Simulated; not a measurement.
# ScPt: further runs on the relaxed cell

The task here is to estimate one member of a computed series from the others.

Program: an electronic-structure code. Level of theory: DFT PBE, scalar-relativistic, plane waves, PAW. These are calculated values, not measurements.

1 further run of the same task is left out (set aside as unsound or not needed).

### The system as given

The structure is cubic, space group Pm-3m (No. 221). The conventional cell has a = 3.303 Å, b = 3.303 Å, c = 3.303 Å, α = 90.00°, β = 90.00°, γ = 90.00°. Around Sc (site symmetry m-3m) lie 8 Pt at 2.86 Å. Pt (site symmetry m-3m) is surrounded by 8 Sc at 2.86 Å.

Structure file:

```xyz
2
Lattice="3.3034 0.0000 0.0000 0.0000 3.3034 0.0000 0.0000 0.0000 3.3034" Properties=species:S:1:pos:R:3 pbc="T T T"
Sc    1.6517    1.6517    1.6517
Pt    0.0000    0.0000    0.0000
```

It is the result of an earlier relaxation at this level (volume 18.02 Å³/atom; gap on the mesh: none (metal)).

Set-up of the first run:

Contents of input.yaml:

```yaml
crystal:
  lattice:
    - [3.3034131897, 0.0, 0.0]
    - [0.0, 3.3034131897, 0.0]
    - [0.0, 0.0, 3.3034131897]
  atoms:
    - { symbol: Sc, position: [0.5, 0.5, 0.5] }
    - { symbol: Pt, position: [0.0, 0.0, 0.0] }
basis:
  ecutwfc: 420
kpoints:
  mp_grid: { grid: [14, 14, 14] }
  band_path:
    path:
      - [[0.0, 0.0, 0.0], [0.0, 0.5, 0.0], [0.5, 0.5, 0.0], [0.0, 0.0, 0.0], [0.5, 0.5, 0.5], [0.0, 0.5, 0.0]]
      - [[0.5, 0.5, 0.5], [0.5, 0.5, 0.0]]
    npoints: 14
hamiltonian:
  xc: pbe
scf:
  occupations: { method: gaussian, width: 0.1 }
  n_extra_bands: 6
output:
  forces: true
  stress: true
  eigenvalues: true
  populations: true
  dos: { projected: true, de: 0.02, nscf_kmesh: { grid: [21, 21, 21] } }
  bader: true
  write_density: true
  write_potential: true
  elf: true
  volumetric_format: npy
```

Launch:

```console
$ dft run input.yaml --threads 1 --pin off --max-ram 2560MiB --backend cpu --events-out ev --progress --plain --runs-dir out
```

Among the steps run: Static run: bands, density of states and charges; The cell under PBEsol; Relaxing with LDA; Relaxing with PBE+D3(BJ).

One of the session's tables, all rows but one given; the rest of the session is left out.

It belongs to the step «Relaxed cells side by side». 

| functional | a (Å) | b (Å) | c (Å) | volume (Å³/atom) |
| --- | --- | --- | --- | --- |
| PBE | 3.303 | 3.303 | 3.303 | 18.02 |
| PBEsol | 3.260 | 3.260 | 3.260 | 17.32 |
| LDA | ? | ? | ? | ? |
| PBE+D3(BJ) | 3.260 | 3.260 | 3.260 | 17.33 |

Q: Estimate the row for LDA from the others.

**Answer.** a (Å): 3.229; b (Å): 3.229; c (Å): 3.229; volume (Å³/atom): 16.84. In the column «a (Å)» it is the lowest.

To keep in mind: The projections leave out shells that the potentials don't hold, such as empty d states.

Wall-clock times with 2 atoms in the input, where recorded: PBE cell relaxation, 25 s; PBE single point, 26 s; PBEsol cell relaxation, 26 s; PBE+D3(BJ) cell relaxation, 30 s; LDA cell relaxation, 30 s; PBE single point with spin-orbit coupling, 54 s. They ran on one thread of Arm Neoverse V1 or Intel Xeon Platinum 8375C (Ice Lake), where recorded. This isn't a like-for-like benchmark. Some hosts were shared, so the times are rough. The program was a development build.
